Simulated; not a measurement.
**An elastic constant from a strain scan in TlBr**

All numbers below come from an electronic-structure code, DFT r2SCAN, scalar-relativistic, plane waves, PAW. Cutoff 500 eV, Γ-centred 8×8×8 k-points, Gaussian smearing of 0.05 eV. Spin–orbit coupling is left out, which can shift energies with elements as heavy as these. No spin polarisation. Energies are free energies at this smearing, counted from the undisturbed cell; pressure is positive in compression.

Reference structure (as given, not relaxed at this level; it stands at 0.5 GPa):

```xyz
2
Lattice="3.9700 0.0000 0.0000 0.0000 3.9700 0.0000 0.0000 0.0000 3.9700" Properties=species:S:1:pos:R:3 pbc="T T T"
Tl    0.0000    0.0000    0.0000
Br    1.9850    1.9850    1.9850
```

The cell is strained by ε times the Voigt pattern (1, -1, 0, 0, 0, 0) (xx, yy, zz, yz, xz, xy; engineering shear) with fractional coordinates fixed. The cell holds 2 atoms in V0 = 62.57 Å³. The stress column is τ = (1/V0) dE/dε, got from the stress tensor σ (compression positive) at each point as −det(1 + εP) σ : P(1 + εP)⁻¹, with P the pattern as a tensor.

| ε | ΔE (meV/atom) | τ (GPa) |
| --- | --- | --- |
| -0.0175 | 1.635 | -0.959 |
| -0.0150 | 1.200 | -0.821 |
| -0.0125 | 0.833 | -0.683 |
| -0.0100 | 0.533 | -0.546 |
| -0.0050 | 0.134 | -0.273 |
| 0.0000 | 0.000 | 0.000 |
| 0.0050 | 0.134 | 0.273 |
| 0.0100 | 0.533 | 0.546 |
| 0.0125 | 0.833 | 0.683 |
| 0.0150 | 1.200 | 0.821 |
| 0.0175 | 1.635 | 0.959 |
| 0.0200 | ? | ? |

**Question.** Which combination of elastic constants does this scan measure, and how large is it?

**Answer.** For small ε, τ = τ0 + Kε with K = pᵀCp, which for this pattern is 2(C11 − C12) in the cubic axes. The parabola through τ at ε = -0.0050, 0 and 0.0050 has slope K = 55 GPa at zero. The energies per cell, E = NΔE, of the same two points give K = 2[E(ε₊)/ε₊ − E(ε₋)/ε₋]/[(ε₊ − ε₋)V0] = 55 GPa, in agreement.

**Question.** Predict the withheld row at ε = 0.0200 from the harmonic law, and compare.

**Answer.** ΔE = V0(τ0 ε + Kε²/2)/N = 2.129 meV/atom and τ = 1.09 GPa. The calculation gives 2.136 meV/atom and 1.10 GPa, a miss of 0.01 meV/atom at most, so the harmonic law still holds here.

Run times: 7 of the runs behind this (r2SCAN single point; inputs of 2 atoms) took 3.2 to 11 s of wall time each (median 7.2 s), on one thread (processor not recorded). The program was a development build.
